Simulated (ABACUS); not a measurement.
# Cr (P6_3/mmc) in ABACUS: settings compared, part 2 of 2

ABACUS 3.10.1.

**3. Relaxation of cell and atoms, PBE, collinear spin, ferromagnetic start, target pressure -2 GPa, at which the enthalpy is minimised**

File INPUT:

```
INPUT_PARAMETERS
suffix              Cr
calculation         cell-relax
basis_type          pw
pseudo_dir          ./
symmetry            1
dft_functional      pbe
ecutwfc             95
pseudo_rcut         7
nspin               2
nbands              21
ks_solver           dav
smearing_method     fd
smearing_sigma      0.00367493
scf_thr             1e-08
scf_nmax            100
mixing_type         broyden
mixing_beta         0.4
cal_force           1
cal_stress          1
relax_nmax          60
force_thr_ev        0.01
relax_method        cg
out_stru            1
stress_thr          0.5
press1              -20
press2              -20
press3              -20
kpar                4
```

File STRU:

```
ATOMIC_SPECIES
Cr 51.9961 Cr_ONCV_PBE-1.2.upf

LATTICE_CONSTANT
1.8897261246

LATTICE_VECTORS
2.7140000000 0.0000000000 0.0000000000
-1.3570000000 2.3503929459 0.0000000000
0.0000000000 0.0000000000 4.4100000000

ATOMIC_POSITIONS
Direct

Cr
0.0
2
0.6666666667 0.3333333333 0.7500000000 1 1 1 mag 3
0.3333333333 0.6666666667 0.2500000000 1 1 1 mag 3
```

File KPT:

```
K_POINTS
0
Gamma
8 8 4 0 0 0
```

Potentials or basis: SG15 ONCV 1.2 PBE, plane waves.

Started as:

```
> OMP_NUM_THREADS=1 mpirun -np 4 abacus > log
```

running log:

```text
ABACUS v3.10.1

               Atomic-orbital Based Ab-initio Computation at UStc

 ------------------------------------------------------------------------------------

 READING GENERAL INFORMATION
                           global_out_dir = OUT.Cr/
                           global_in_card = INPUT
                               pseudo_dir = ./
                              orbital_dir =
                                    DSIZE = 4
                                    GSIZE = 1

 READING UNITCELL INFORMATION
                                    ntype = 1
                  lattice constant (Bohr) = 1.88973
              lattice constant (Angstrom) = 1

 READING ATOM TYPE 1
                               atom label = Cr
                      L=0, number of zeta = 1
                      L=1, number of zeta = 1
                      L=2, number of zeta = 1
             number of atom for this type = 2
               magnetization of element 1 = 3

                        TOTAL ATOM NUMBER = 2
DIRECT COORDINATES
    atom                   x                   y                   z     mag                  vx                  vy                  vz
taud_Cr1            0.6666666667        0.3333333333        0.7500000000  3.0000        0.0000000000        0.0000000000        0.0000000000
taud_Cr2            0.3333333333        0.6666666667        0.2500000000  3.0000        0.0000000000        0.0000000000        0.0000000000

                          Volume (Bohr^3) = 189.839
                             Volume (A^3) = 28.1312

 Lattice vectors: (Cartesian coordinate: in unit of a_0)
               +2.714                  +0                  +0
               -1.357            +2.35039                  +0
                   +0                  +0               +4.41
 Reciprocal vectors: (Cartesian coordinate: in unit of 2 pi/a_0)
             +0.36846            +0.21273                  -0
                   -0           +0.425461                  -0
                   +0                  -0           +0.226757
 The esolver type has been set to : ksdft_pw

                PAO radial cut off (Bohr) = 7

 Read in pseudopotential file is Cr_ONCV_PBE-1.2.upf
                     pseudopotential type = NC
          exchange-correlation functional = PBE
                 nonlocal core correction = 0
                        valence electrons = 14
                                     lmax = 2
                           number of zeta = 0
                     number of projectors = 6
                           L of projector = 0
                           L of projector = 0
                           L of projector = 1
                           L of projector = 1
                           L of projector = 2
                           L of projector = 2
     initial pseudo atomic orbital number = 0
 The readin total magnetization is 6

[... 82 lines left out ...]
                                       C4 = 0
                                       C6 = 2
                                       S1 = 7
                                       S3 = 2
                                       S4 = 0
                                       S6 = 2
               POINT GROUP IN SPACE GROUP = D_6h

 SETUP K-POINTS
                                    nspin = 2
                   Input type of k points = Monkhorst-Pack(Gamma)
                                   nkstot = 256
                       right hand lattice = 1
(for reciprocal lattice: )
                             BRAVAIS TYPE = 4
                     BRAVAIS LATTICE NAME = 04. Hexagonal cell
                                    ibrav = 4
                       right hand lattice = 1
(for k-lattice: )
                             BRAVAIS TYPE = 4
                     BRAVAIS LATTICE NAME = 04. Hexagonal cell
                                    ibrav = 4
                       right hand lattice = 1
                        ROTATION MATRICES = 24
                               nkstot_ibz = 30
K-POINTS REDUCTION ACCORDING TO SYMMETRY
     IBZ    DIRECT_X    DIRECT_Y    DIRECT_Z  WEIGHT  ibz2bz
       1  0.00000000  0.00000000  0.00000000  0.0039       0
       2 -0.12500000  0.12500000  0.00000000  0.0234       1
       3 -0.25000000  0.25000000  0.00000000  0.0234       2
       4 -0.37500000  0.37500000  0.00000000  0.0234       3
       5  0.50000000  0.50000000  0.00000000  0.0117       4
       6 -0.12500000  0.25000000  0.00000000  0.0234       9
[... 22 lines left out ...]
      29  0.50000000  0.25000000  0.50000000  0.0234     146
      30  0.37500000  0.37500000  0.50000000  0.0234     147

                               nkstot now = 30
[... K-POINTS DIRECT COORDINATES: 30 rows ...]

           k-point number in this process = 8
       minimum distributed K point number = 7
[... stars of the k points ...]
                             nks(nspin=2) = 16
                          nkstot(nspin=2) = 60

[... K-POINTS CARTESIAN COORDINATES: 16 rows ...]

[... K-POINTS DIRECT COORDINATES: 16 rows ...]

 SETUP PLANE WAVES FOR WAVE FUNCTIONS
     energy cutoff for wavefunc (unit:Ry) = 95
              fft grid for wave functions = [ 32, 32, 54 ]
                    number of plane waves = 4247
                         number of sticks = 211

 PARALLEL PW FOR WAVE FUNCTIONS
     PROC   COLUMNS(POT)             PW
        1            211           4247
 --------------- sum -------------------
        1            211           4247

 SETUP NONLOCAL PSEUDOPOTENTIALS IN PLANE WAVE BASIS
 Cr non-local projectors:
 projector 1 L=0
 projector 2 L=0
 projector 3 L=1
 projector 4 L=1
 projector 5 L=2
 projector 6 L=2
      TOTAL NUMBER OF NONLOCAL PROJECTORS = 36

 Init Non-Local PseudoPotential table :
 Init Non-Local-Pseudopotential done.

                                     npwx = 2990

 -------------------------------------------
 STEP OF RELAXATION : 1
 -------------------------------------------
                                 init_chg = atomic

 PW ALGORITHM --------------- ION=   1  ELEC=   1--------------------------------
 Notice: Threshold on eigenvalues was too large.
 hsover_error=0.28 > DRHO=0.228514
 Origin diag ethr = 0.01
 New diag ethr = 0.000816122
          total magnetism (Bohr mag/cell) = 3.98088
       absolute magnetism (Bohr mag/cell) = 3.98136
                        nelec for spin up = 15.9904
                      nelec for spin down = 12.0096
[... 1958 lines left out ...]
 Largest gradient in stress is 0.326813 kbar.
 Threshold is 0.500000 kbar.

 Relaxation is converged!

 --------------------------------------------
 !FINAL_ETOT_IS -4558.6955667884294598 eV
 --------------------------------------------
```

stdout:

```text
ABACUS v3.10.1

               Atomic-orbital Based Ab-initio Computation at UStc

%%%%%%%%%%%%%%%%%%%%%%%%%%%%%%%%%%%%%%%%%%%%%%%%%%%%%%%%%%%%%%%%%%%%%%%%%%%%%%%%%%%%%%%%%%%%%%%%%%%%%%%%%
 Warning: the number of valence electrons in pseudopotential > 6 for Cr: [Ar] 3d5 4s1
[... 380 lines left out ...]
----------------------------------------------------------------
       -20.3268129642        -0.0000000000        -0.0000000000
         0.0000000000       -20.3268129637         0.0000000000
         0.0000000000        -0.0000000000       -20.1639018670
----------------------------------------------------------------
 TOTAL-PRESSURE: -20.272509 KBAR

 ETOT DIFF (eV)       : 0.000093
 LARGEST GRAD (eV/A)  : 0.000000
```

Results:

| Item | Value |
| --- | --- |
| Free energy | -4558.6956 eV |
| Relaxed volume | 12.05 Å³/atom |
| Relaxed cell | a = 2.493 Å, b = 2.493 Å, c = 4.477 Å, α = 90.00°, β = 90.00°, γ = 120.00° |
| Space group after relaxing (to 0.05 Å) | P6_3/mmc (No. 194) |
| Energy change on relaxing (the enthalpy is what falls) | -216.6 meV/atom |
| Ionic steps | 17 |
| Pressure after relaxing | -2.0 GPa |
| Band gap on the k mesh | none (metal or under the smearing width) |
| Net moment | 0.00 μB per cell |
| Absolute moment | 0.00 μB per cell |

The path:
```
step  energy change (eV)  largest force (eV/Å)  pressure (GPa)  volume (Å³)
   1              0.0000                0.0000          -21.43        28.13
   2             -0.1406                0.0000           29.72        21.53
   3             -0.3442                0.0000            0.83        23.88
   4             -0.3442                0.0000            0.83        23.88
   5             -0.3821                0.0000           -6.23        24.57
   6             -0.3886                0.0000           -9.41        24.92
   7             -0.4155                0.0000           -7.31        24.69
   8             -0.4182                0.0000           -6.78        24.63
   9             -0.4285                0.0000           -4.24        24.33
  10             -0.4294                0.0000           -3.92        24.29
  11             -0.4310                0.0000           -3.27        24.23
  12             -0.4326                0.0000           -2.36        24.13
  13             -0.4331                0.0000           -2.13        24.11
  14             -0.4331                0.0000           -2.13        24.10
  15             -0.4331                0.0000           -2.07        24.10
  16             -0.4334                0.0000           -1.94        24.08
  17             -0.4333                0.0000           -2.03        24.09
```

Final structure:
```
Cr
1.0
     2.49268    0.00000    0.00000
    -1.24634    2.15873    0.00000
     0.00000    0.00000    4.47722
Cr
2
Cartesian
  1.2463 0.7196 3.3579
  0.0000 1.4392 1.1193
```

Caveat: the starting moments collapsed, and a magnetic state may lie lower.

**4. Relaxation of cell and atoms, PBEsol, collinear spin, ferromagnetic start, target pressure -2 GPa, at which the enthalpy is minimised**

INPUT: that of step 3 with these lines changed.

```diff
@@ -6,3 +6,3 @@
 symmetry            1
-dft_functional      pbe
+dft_functional      pbesol
 ecutwfc             95
```

STRU is that of step 3.

KPT is that of step 3.

Started as:

```
> OMP_NUM_THREADS=1 mpirun -np 4 abacus > log
```

The run converged. Its results:

```
Free energy                                            : -4553.4489 eV
Relaxed volume                                         : 11.58 Å³/atom
Relaxed cell                                           : a = 2.460 Å, b = 2.460 Å, c = 4.417 Å, α = 90.00°, β = 90.00°, γ = 120.00°
Space group after relaxing (to 0.05 Å)                 : P6_3/mmc (No. 194)
Energy change on relaxing (the enthalpy is what falls) : -354.1 meV/atom
Ionic steps                                            : 19
Pressure after relaxing                                : -2.0 GPa
Band gap on the k mesh                                 : none (metal or under the smearing width)
Net moment                                             : 0.00 μB per cell
Absolute moment                                        : 0.00 μB per cell
```

The path:
| step | energy change (eV) | largest force (eV/Å) | pressure (GPa) | volume (Å³) |
| --- | --- | --- | --- | --- |
| 1 | 0.0000 | 0.0000 | -30.10 | 28.13 |
| 2 | 0.1457 | 0.0000 | 72.42 | 18.95 |
| 3 | -0.6179 | 0.0000 | -0.32 | 23.00 |
| 4 | -0.6179 | 0.0000 | -0.33 | 23.00 |
| 5 | -0.6754 | 0.0000 | 2.06 | 22.76 |
| 6 | -0.4842 | 0.0000 | 17.74 | 21.87 |
| 7 | -0.6965 | 0.0000 | 3.83 | 22.62 |
| 8 | -0.6678 | 0.0000 | 9.44 | 22.27 |
| 9 | -0.7044 | 0.0000 | -1.39 | 23.13 |
| 10 | -0.7037 | 0.0000 | -3.11 | 23.28 |
| 11 | -0.7067 | 0.0000 | -2.44 | 23.21 |
| 12 | -0.7072 | 0.0000 | -2.32 | 23.19 |
| 13 | -0.7075 | 0.0000 | -2.26 | 23.18 |
| 14 | -0.7081 | 0.0000 | -1.99 | 23.15 |
| 15 | -0.7081 | 0.0000 | -2.04 | 23.16 |
| 16 | -0.7081 | 0.0000 | -2.09 | 23.16 |
| 17 | -0.7082 | 0.0000 | -1.94 | 23.15 |
| 18 | -0.7082 | 0.0000 | -1.95 | 23.15 |
| 19 | -0.7081 | 0.0000 | -2.03 | 23.16 |

Final structure:
```
Cr
1.0
     2.46046    0.00000    0.00000
    -1.23023    2.13082    0.00000
     0.00000    0.00000    4.41674
Cr
2
Cartesian
  1.2302 0.7103 3.3126
  0.0000 1.4205 1.1042
```

Levels at points of the mesh, in eV from the Fermi level:
Spin up:
```
           k point  band 11  band 12  band 13  band 14  band 15  band 16  band 17  band 18
(0.00, 0.00, 0.00)    -1.30    -0.39    -0.37    -0.37    -0.03    -0.03     1.12     1.12
(0.50, 0.50, 0.00)    -3.62    -1.05    -0.65    -0.32    -0.18     2.40     3.02     3.15
(0.00, 0.00, 0.50)    -1.72    -1.72    -0.35    -0.35    -0.35    -0.35     1.88     1.88
(0.50, 0.50, 0.50)    -2.63    -2.63     0.97     0.97     1.31     1.31     3.09     3.09
```
Spin down:
```
           k point  band 11  band 12  band 13  band 14  band 15  band 16  band 17  band 18
(0.00, 0.00, 0.00)    -1.30    -0.39    -0.37    -0.37    -0.03    -0.03     1.12     1.12
(0.50, 0.50, 0.00)    -3.62    -1.05    -0.65    -0.32    -0.18     2.40     3.02     3.15
(0.00, 0.00, 0.50)    -1.72    -1.72    -0.35    -0.35    -0.35    -0.35     1.88     1.88
(0.50, 0.50, 0.50)    -2.63    -2.63     0.97     0.97     1.31     1.31     3.09     3.09
```

Caveat: the volume moved by over 15 %; the starting moments collapsed, and a magnetic state may lie lower; the potentials were made for another functional, which shifts forces and pressure.

**5. Relaxation of cell and atoms, AM05, collinear spin, ferromagnetic start, target pressure -2 GPa, at which the enthalpy is minimised**

INPUT: that of step 4 with these lines changed.

```diff
@@ -6,3 +6,3 @@
 symmetry            1
-dft_functional      pbesol
+dft_functional      GGA_X_AM05+GGA_C_AM05
 ecutwfc             95
```

STRU is that of step 4.

KPT is that of step 4.

Started as:

```
> OMP_NUM_THREADS=1 mpirun -np 4 abacus > log
```

Results (log left out):

| Property | Result |
| --- | --- |
| Free energy | -4551.1756 eV |
| Relaxed volume | 11.54 Å³/atom |
| Relaxed cell | a = 2.459 Å, b = 2.459 Å, c = 4.407 Å, α = 90.00°, β = 90.00°, γ = 120.00° |
| Space group after relaxing (to 0.05 Å) | P6_3/mmc (No. 194) |
| Energy change on relaxing (the enthalpy is what falls) | -370.3 meV/atom |
| Ionic steps | 20 |
| Pressure after relaxing | -2.0 GPa |
| Band gap on the k mesh | none (metal or under the smearing width) |
| Net moment | 0.00 μB per cell |
| Absolute moment | 0.00 μB per cell |

Stress tensor (GPa, compression positive):
```
-1.96  0.00  0.00
 0.00 -1.96  0.00
 0.00  0.00 -2.04
```

The path:
| step | energy change (eV) | largest force (eV/Å) | pressure (GPa) | volume (Å³) |
| --- | --- | --- | --- | --- |
| 1 | 0.0000 | 0.0000 | -31.60 | 28.13 |
| 2 | 0.2800 | 0.0000 | 83.30 | 18.53 |
| 3 | -0.6576 | 0.0000 | -0.74 | 22.95 |
| 4 | -0.6576 | 0.0000 | -0.74 | 22.95 |
| 5 | -0.7127 | 0.0000 | 1.03 | 22.78 |
| 6 | -0.5537 | 0.0000 | 13.16 | 22.11 |
| 7 | -0.7342 | 0.0000 | 2.46 | 22.67 |
| 8 | -0.7094 | 0.0000 | 6.69 | 22.41 |
| 9 | -0.7350 | 0.0000 | -3.92 | 23.28 |
| 10 | -0.7362 | 0.0000 | -2.53 | 23.15 |
| 11 | -0.7400 | 0.0000 | -1.59 | 23.05 |
| 12 | -0.7403 | 0.0000 | -1.44 | 23.04 |
| 13 | -0.7400 | 0.0000 | -2.29 | 23.11 |
| 14 | -0.7397 | 0.0000 | -2.55 | 23.14 |
| 15 | -0.7406 | 0.0000 | -2.05 | 23.09 |
| 16 | -0.7406 | 0.0000 | -2.05 | 23.09 |
| 17 | -0.7406 | 0.0000 | -2.06 | 23.09 |
| 18 | -0.7406 | 0.0000 | -2.06 | 23.09 |
| 19 | -0.7406 | 0.0000 | -2.04 | 23.08 |
| 20 | -0.7407 | 0.0000 | -1.99 | 23.08 |

Final structure:
```
Cr
1.0
     2.45912    0.00000    0.00000
    -1.22956    2.12967    0.00000
     0.00000    0.00000    4.40705
Cr
2
Direct
  0.66667 0.33333 0.75000
  0.33333 0.66667 0.25000
```

Levels at points of the mesh, in eV from the Fermi level:
Spin up:
| k point | band 10 | band 11 | band 12 | band 13 | band 14 | band 15 | band 16 | band 17 | band 18 | band 19 |
| --- | --- | --- | --- | --- | --- | --- | --- | --- | --- | --- |
| (0.00, 0.00, 0.00) | -4.28 | -1.28 | -0.41 | -0.37 | -0.37 | -0.02 | -0.02 | 1.12 | 1.12 | 2.31 |
| (0.50, 0.50, 0.00) | -3.68 | -3.66 | -1.05 | -0.67 | -0.31 | -0.19 | 2.42 | 3.04 | 3.17 | 4.30 |
| (0.00, 0.00, 0.50) | -5.90 | -1.72 | -1.72 | -0.35 | -0.35 | -0.35 | -0.35 | 1.89 | 1.89 | 1.89 |
| (0.50, 0.50, 0.50) | -4.19 | -2.64 | -2.64 | 0.97 | 0.97 | 1.31 | 1.31 | 3.11 | 3.11 | 3.56 |
Spin down:
| k point | band 10 | band 11 | band 12 | band 13 | band 14 | band 15 | band 16 | band 17 | band 18 | band 19 |
| --- | --- | --- | --- | --- | --- | --- | --- | --- | --- | --- |
| (0.00, 0.00, 0.00) | -4.28 | -1.28 | -0.41 | -0.37 | -0.37 | -0.02 | -0.02 | 1.12 | 1.12 | 2.31 |
| (0.50, 0.50, 0.00) | -3.68 | -3.66 | -1.05 | -0.67 | -0.31 | -0.19 | 2.42 | 3.04 | 3.17 | 4.30 |
| (0.00, 0.00, 0.50) | -5.90 | -1.72 | -1.72 | -0.35 | -0.35 | -0.35 | -0.35 | 1.89 | 1.89 | 1.89 |
| (0.50, 0.50, 0.50) | -4.19 | -2.64 | -2.64 | 0.97 | 0.97 | 1.31 | 1.31 | 3.11 | 3.11 | 3.56 |

Caveat: the volume moved by over 15 %; the starting moments collapsed, and a magnetic state may lie lower; the potentials were made for another functional, which shifts forces and pressure.
